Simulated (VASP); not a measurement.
Here is a VASP 6.6.1 calculation.

The input run.py:

```python
from ase.calculators.vasp import Vasp
from ase.eos import EquationOfState
from ase.io import Trajectory
from ase.spacegroup import crystal
from ase.units import GPa

atoms = crystal(
    ['Se', 'Be'],
    basis=[[0.25, 0.25, 0.25], [0.0, 0.0, 0.0]],
    spacegroup=216,
    setting=1,
    cellpar=[5.07, 5.07, 5.07, 90.0, 90.0, 90.0],
    primitive_cell=True,
)
calc = Vasp(
    directory='calc',
    xc='beef-vdw',
    pp='PBE',
    setups='minimal',
    pp_version='54',
    prec='Accurate',
    encut=500,
    ediff=1e-07,
    ismear=-1,
    sigma=0.05,
    lreal=False,
    lasph=True,
    nelm=80,
    algo='Normal',
    isif=2,
    lwave=False,
    lcharg=False,
    kpts=[9, 9, 9],
    gamma=True,
)
atoms.calc = calc
cell = atoms.cell.copy()
volumes, energies = [], []
traj = Trajectory('eos.traj', 'w')
for x in [0.94, 0.96, 0.98, 1.0, 1.02, 1.04, 1.06]:
    atoms.set_cell(cell * x ** (1 / 3), scale_atoms=True)
    volumes.append(atoms.get_volume())
    energies.append(atoms.get_potential_energy())
    traj.write(atoms)
    print(f'{x:5.2f} {volumes[-1]:12.5f} {energies[-1]:14.6f}')

v0, e0, B = EquationOfState(volumes, energies, eos='birchmurnaghan').fit()
print(f'V0 = {v0:.4f} A^3, E0 = {e0:.6f} eV, B = {B / GPa:.2f} GPa')
```

Potentials or basis: VASP PAW PBE potentials, release 54 (Se, Be).

Command:

```bash
$ python run.py
```

(1) Estimate the bulk modulus.

(2) Predict the equilibrium volume.

## Answers

(1) 75 GPa (rough).

(2) 17.55 Å³/atom (rough: see the caveat).

Caveat: the minimum lies near or beyond the end of the volumes run; the PAW data sets were made with another functional, which shifts forces and pressure a little.

The BEEF-vdW equation of state behind this (2 atoms in its input) took 2.9 min (wall time) on one MPI rank of AMD EPYC 9R45 (Zen 5). The host was shared with other jobs.
